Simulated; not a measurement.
ZrS3: equation of state with PBEsol

The system is ZrS3.

```
Zr S
1.0
     5.17848    0.00000    0.00000
     0.00000    3.65162    0.00000
    -1.18822    0.00000    9.12082
Zr S
2 6
Direct
  0.71524 0.25000 0.34821
  0.28476 0.75000 0.65179
  0.47662 0.75000 0.17619
  0.52338 0.25000 0.82381
  0.76214 0.75000 0.55279
  0.23786 0.25000 0.44721
  0.12574 0.25000 0.82409
  0.87426 0.75000 0.17591
```

The cell comes from a database or a generator and needn't be the stable form of this composition.

| Item | Value |
| --- | --- |
| Program | unnamed code |
| Task | equation of state |
| Functional | PBEsol |
| Potentials or basis | all-electron LAPW, scalar-relativistic |
| Basis error allowed | 0.001 eV/atom |
| k mesh | 5 × 7 × 3 |
| Occupations | fermi-dirac, width 0.05 eV |
| Spin | no spin polarisation |

The equilibrium volume is 21.02 Å³/atom and the bulk modulus at fixed shape and positions is 98 GPa. The pressure derivative of the bulk modulus is 4.2.

Energy against volume, from the lowest point:
| volume (Å³/atom) | energy (meV/atom) |
| --- | --- |
| 20.266 | 8.54 |
| 20.697 | 1.34 |
| 21.128 | 0.00 |
| 21.559 | 3.90 |
| 21.990 | 12.54 |
| 22.422 | 25.42 |
| 22.853 | 42.11 |

All runs of the series together: 3.5 min on 4 threads of AMD EPYC 7R13 Processor (Zen 3), on a shared host.

Caveat: the cell was scaled at fixed shape and fractional positions, which overstates the stiffness of a crystal with free parameters, most of all of layers and chains; this functional lacks dispersion, which binds the layers, so the pressure and a relaxed spacing across them are unreliable.
